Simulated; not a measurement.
# GdGa2 (P6/mmm) under compression and expansion

The reference geometry is a structure as deposited in COD; nothing is relaxed.

Settings: PBE, 7×7×6 k mesh, Fermi–Dirac smearing of 0.03 eV. PAW means the program on its default frozen-core files; LAPW is all-electron LAPW. Site moments are integrated in spheres about the atoms, whose radii differ between the methods.

The first input and its command:

```yaml
crystal:
  lattice:
    - [4.223, 0.0, 0.0]
    - [-2.1115, 3.6572252802, 0.0]
    - [0.0, 0.0, 4.137]
  atoms:
    - { symbol: Gd, position: [0.0, 0.0, 0.0], spin: 7.0 }
    - { symbol: Ga, position: [0.3333333333, 0.6666666667, 0.5] }
    - { symbol: Ga, position: [0.6666666667, 0.3333333333, 0.5] }
magnetization:
  spin_polarized: true
kpoints:
  mp_grid: { grid: [7, 7, 6] }
scf:
  occupations: { method: fermi_dirac, width: 0.03 }
hamiltonian:
  xc: pbe
  pseudopotentials: { kind: paw }
output:
  forces: true
  stress: true
  eigenvalues: true
  populations: true
```

Command: `dft run input.yaml --threads 2 --pin off --max-ram 6144MiB --backend cpu --events-out ev --progress --plain --runs-dir out`

The input for «volume scaled by 1.06» by LAPW differs from it in these lines, output keys apart:

```diff
-    - [4.223, 0.0, 0.0]
-    - [-2.1115, 3.6572252802, 0.0]
-    - [0.0, 0.0, 4.137]
+    - [4.3058249491, 0.0, 0.0]
+    - [-2.1529124745, 3.7289537902, 0.0]
+    - [0.0, 0.0, 4.2181382464]
-  pseudopotentials: { kind: paw }
+  pseudopotentials: { kind: all_electron, lapw: { basis_error: 0.001 } }
```

The cell shown is scaled evenly to other volumes, and every spin-polarised run starts from the same moments.

The search for lower states is left at its default.

Question: Over V/V₀ from 0.7 to 1.2, do the moments collapse, and if so where?

Answer: The moments survive down to the smallest volume, V/V₀ = 0.7 at 62 GPa, where the largest is 6.98 μB.
```
V/V₀  Å³/atom  M PAW (μB/cell)  M LAPW (μB/cell)  largest site moment, PAW (μB)  P PAW (GPa)  P LAPW (GPa)  F − F(unpolarised), PAW (meV/atom)
 0.7    14.91             7.16              7.16                           6.98         62.1          62.1                               -2478
0.76    16.19             7.17                 –                           7.00         40.5             –                               -2520
0.82    17.46             7.17                 –                           7.02         25.3             –                               -2543
0.88    18.74             7.19                 –                           7.04         14.5             –                               -2554
0.94    20.02             7.20                 –                           7.05          6.8             –                                   –
   1    21.30             7.20              7.20                           7.05          1.3           1.3                                   –
1.06    22.58             7.19              7.18                           7.04         -2.7          -2.7                                   –
1.12    23.85             7.17                 –                           7.04         -5.5             –                                   –
 1.2    25.56             7.15              7.15                           7.02         -8.0          -8.0                                   –
```

Question: Fit a third-order Birch–Murnaghan equation to the PAW pressures of the magnetic runs between 0.85 and 1.11 V₀. What are the zero-pressure volume and bulk modulus?

Answer: V = 21.66 Å³/atom (1.017 V₀), B = 72 GPa, B′ = 4.5, with a worst miss of 0.01 GPa. Cell shape and inner coordinates are held, so these aren't the relaxed crystal's values unless symmetry fixes them.

Without U a semilocal functional puts the f levels too near the Fermi level, which can change moments and the order of magnetic states; site and cell moments are spin moments.  Spin–orbit coupling is left out although heavy atoms are present. With open f shells a run can end in a state that isn't the lowest. None of this fixes the real material's magnetic order: only patterns that fit the cell were computed, at zero temperature, with a functional that can overstate moments. Left out because they may lie on a higher state: PAW, no spin polarisation; PAW, volume scaled by 0.94, no spin polarisation; PAW, volume scaled by 1.06, no spin polarisation; LAPW, volume scaled by 1.06, no spin polarisation; and 2 more.

Run times: 17 timed runs behind this (inputs of 3 atoms) took 2.3 to 42 s of wall time each (median 6.2 s), on 2 threads of Arm Neoverse V1. The hosts were shared, and the program was a development build.
